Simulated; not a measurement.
## Settings compared: Ti₂Pd₃

Run with:

```bash
dft run input.yaml --threads 1 --pin off --max-ram 2560MiB --backend cpu --events-out ev --progress --plain --runs-dir out
```

input.yaml:

```yaml
crystal:
  lattice:
    - [0.0, 4.613456, 0.0]
    - [7.124012, -2.306728, 0.0]
    - [0.0, 0.0, -4.583628]
  atoms:
    - { symbol: Ti, position: [0.3, 0.2, 0.75] }
    - { symbol: Ti, position: [0.7, 0.8, 0.25] }
    - { symbol: Ti, position: [0.9, 0.2, 0.25] }
    - { symbol: Ti, position: [0.1, 0.8, 0.75] }
    - { symbol: Pd, position: [0.72, 0.0, 0.75] }
    - { symbol: Pd, position: [0.28, 0.0, 0.25] }
    - { symbol: Pd, position: [0.92, 0.4, 0.75] }
    - { symbol: Pd, position: [0.08, 0.6, 0.25] }
    - { symbol: Pd, position: [0.48, 0.4, 0.25] }
    - { symbol: Pd, position: [0.52, 0.6, 0.75] }
  symmetry: { tolerance: 0.0003 }
kpoints:
  mp_grid: { grid: [4, 4, 4], shift: [0, 0, 0] }
magnetization:
  spin_polarized: false
scf:
  occupations: { method: fermi_dirac }
hamiltonian:
  pseudopotentials: { kind: paw }
  xc: pbe
basis:
  ecutwfc: 420
output:
  forces: true
  stress: true
  eigenvalues: true
```

Origin of the cell: a database entry, scaled a little.

The smearing width isn't typed, so it takes its default of 0.1 eV.

Output of this run (shortened):

```
Pseudopotentials: kind: paw
Pseudopotential: Ti, paw, valence charge 12, recommended cutoff 420 eV (normal), Ti.paw
Pseudopotential: Pd, paw, valence charge 18, recommended cutoff 420 eV (normal), Pd.paw
Functional definition: PBE
  exchange = pbe_x(kappa = kappa, mu = beta*pi^2/3)
  correlation = pbe_c(beta = beta)
Crystal: 10 atoms, lattice volume = 150.647 Å³
Basis set: ecut = 420 eV, 2987 PW (Γ), exchange–correlation on 64×108×64 points (8 copies of the dense FFT grid, shifted against one another)
Bands: 94, of which v1, the nominal top of the filled ones, is band 78 counted from 1 (77 counted from 0)
Symmetry: 8 space group operations
Space group: Cmcm (ITA 63), of the structure as read, at distance tolerance 1.6e-3 Å
k-points: 21 of 64
[… 4 lines left out …]
Initial density: superposition of atomic densities (neutral atoms: chi_scale 0, normalization atom), corrected by the library's trained network
Functional: x = pbe(κ = 0.804, μ = 0.219515), c = pbe(β = 0.066725)
SCF iter   1: F=—  HF=-51841.018704 eV  Δρ=5.35e-3  dr2=3.00e-2
SCF iter   2: F=—  HF=-51841.019034 eV  Δρ=2.89e-3  dr2=8.64e-3
SCF iter   3: F=—  HF=-51841.019211 eV  Δρ=4.89e-4  dr2=3.58e-4
SCF iter   4: F=—  HF=-51841.019219 eV  Δρ=1.55e-4  dr2=4.91e-5
SCF iter   5: F=—  HF=-51841.019237 eV  Δρ=3.89e-5  dr2=3.04e-6
SCF iter   6: F=—  HF=-51841.019236 eV  Δρ=1.16e-5  dr2=2.18e-7
SCF iter   7: F=-51841.019236 eV  HF=-51841.019236 eV  Δρ=4.07e-6  dr2=4.91e-8
SCF 1 converged in 7 iterations: F = -51841.019236 eV  dr2 = 4.91e-8
SCF converged after 7 iterations
Free energy (F): -51841.019236 eV
Harris-Foulkes:  -51841.019236 eV  (|F-HF|=3.90e-8)
Internal energy: -51840.653415 eV  (E = F + TS)
E sigma→0 (E₀):  -51840.836326 eV
Entropy (-TS):   -0.365821 eV (-36.582 meV/atom)
Fermi energy:    18.496319 eV
--- Per-component energies (eV) ---
  E_band       = -1467.888074
  E_kinetic    = 4182.331871
  E_local      = -14306.371136  (includes V_loc(G=0)·N_el)
  E_nonlocal   = 1322.113975
  E_hartree    = 5879.562770
  E_xc         = -1411.134290
  E_vxc        = -1769.906821  (∫ρ·V_xc dr)
  E_paw        = -26687.280429  (= ΣΔE_a)
  E_vpaw       = -2655.192877  (= ΣTr[D̂ρ^β])
  E_aug_tail   = 0.001791  (compensation charges beyond the density's cutoff)
  E_ewald      = -20819.877968
  E_smearing   = -0.365821  (= −TS)
  Σ components = -51841.019236   (vs F -51841.019236, Δ=0.00e0)
--- Forces (eV/Å), atoms counted from 1 ---
  atom   1  Ti     1.240924     1.080732    -0.000000
  atom   2  Ti    -1.240924    -1.080732     0.000000
  atom   3  Ti     1.240924    -1.080732    -0.000000
[… 2 lines left out …]
  atom   6  Pd    -0.000000     1.129130     0.000000
  atom   7  Pd    -0.900783    -0.505034     0.000000
  atom   8  Pd     0.900783     0.505034    -0.000000
  atom   9  Pd    -0.900783     0.505034     0.000000
  atom  10  Pd     0.900783    -0.505034    -0.000000
  max |Σ_I F_I| component: 7.77e-16 eV/Å
--- Stress (GPa, compression-positive) ---
        5.592852       0.000000      -0.000000
        0.000000       9.892533      -0.000000
       -0.000000      -0.000000       7.450114
  P = ⅓ Tr σ = 7.6452 GPa (76.452 kbar)
```

The same input was run again with these changes:

1. `scf.mixing.preconditioner` default → none; `hamiltonian.xc` pbe → revpbe
2. `basis.ecutwfc` 420 → "44.1 Ry"; `scf.occupations.method` fermi_dirac → cold; `scf.occupations.width` default → 0.1
3. `kpoints.mp_grid.grid` [4, 4, 4] → [3, 3, 3]
4. `scf.lower_state_search` default → standard

```tsv
run	end	SCF iterations	P (GPa)	max force component (eV/Å)	moment (μB)	ΔE(σ→0) (meV/atom)
base	converged	7	7.65	1.241	–	0
1	converged	9	10.65	1.237	–	–
2	converged	7	7.47	1.295	–	-1.67
3	converged	7	7.56	1.267	–	-3.30
4	converged	7	7.65	1.241	–	0.00
```

Energies are compared only where functional, datasets, charge and starting cell are the same.

Not properties of the system: run 3 (too coarse or loose: `kpoints.mp_grid.grid` = [3, 3, 3]).

Caveats of the base run: no moments, though an odd count or open d shells may carry them; the k mesh is coarse if the cell is a metal.

Run 1: forces of this functional can be a tenth off on datasets made under PBE.

Time of the base run: 12 s on 1 thread of Intel(R) Xeon(R) Platinum 8488C (Sapphire Rapids) (shared host), peak memory 0.58 GiB, from the program's own first density.
